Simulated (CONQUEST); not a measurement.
HfS2:

```
CELL_PARAMETERS angstrom
3.63966 0.00000 0.00000
0.00000 6.05556 0.00000
0.00000 0.00000 6.30408
ATOMIC_POSITIONS crystal
Hf 0.00000 0.00000 0.00000
Hf 0.50000 0.00000 0.50000
S 0.00000 0.23605 0.66667
S 0.50000 0.23605 0.16667
S 0.00000 0.76395 0.33333
S 0.50000 0.76395 0.83333
```

The cell is a database's computed one.

```yaml
Program: CONQUEST 1.3
Task: single point
Functional: PBE
Potentials_or_basis: PseudoDojo NC PBE, DZ, grid cutoff 120 Ha
k_mesh: 7 × 5 × 4
Occupations: fermi-dirac, width 0.05 eV
Spin: no spin polarisation
```

On this cell: pressure 1.9 GPa; largest force 0.315 eV/Å; band gap on the k mesh 1.09 eV.

The same run follows on a disturbed copy (atoms moved at random, drawn with an rms of 0.05 Å):

```
CELL_PARAMETERS angstrom
3.63966 0.00000 0.00000
0.00000 6.05556 0.00000
0.00000 0.00000 6.30408
ATOMIC_POSITIONS crystal
Hf 0.47462 0.00743 0.49960
Hf 0.97462 0.00743 0.99960
S 0.48328 0.23809 0.16534
S 0.98328 0.23809 0.66534
S 0.49768 0.75579 0.82667
S 0.99768 0.75579 0.32667
```

Question: What changes?

Answer: The energy moves by +7.0 meV/atom; pressure 0.4 GPa; largest force 0.688 eV/Å; band gap on the k mesh 1.05 eV.

Forces in eV/Å, atoms in the order of the input:
```
Hf   0.075 -0.683 -0.015
Hf   0.075 -0.683 -0.015
S    0.082  0.349 -0.081
S    0.082  0.349 -0.081
S   -0.157  0.336  0.096
S   -0.157  0.336  0.096
```

Stress tensor (GPa, compression positive):
```
 0.86  0.76  0.04
 0.76 -0.76 -0.55
 0.04 -0.55  0.99
```

Caveats: the atomic basis is small; spin-orbit coupling is left out, which moves the levels of the heavy elements; an odd mesh through Γ misses points on the zone boundary, where band edges often lie; the basis of atomic orbitals isn't converged, which shifts pressures, moduli and gaps; this functional lacks dispersion, which binds the layers, so the pressure and a relaxed spacing across them are unreliable (some runs).

Cost: of two timed runs behind this (PBE single point), the shorter took 33 s of wall time and the longer 36 s, on one thread of AMD EPYC 9R14 (Zen 4). Launch command: `Conquest`. The hosts were shared with other jobs, which can slow a run.
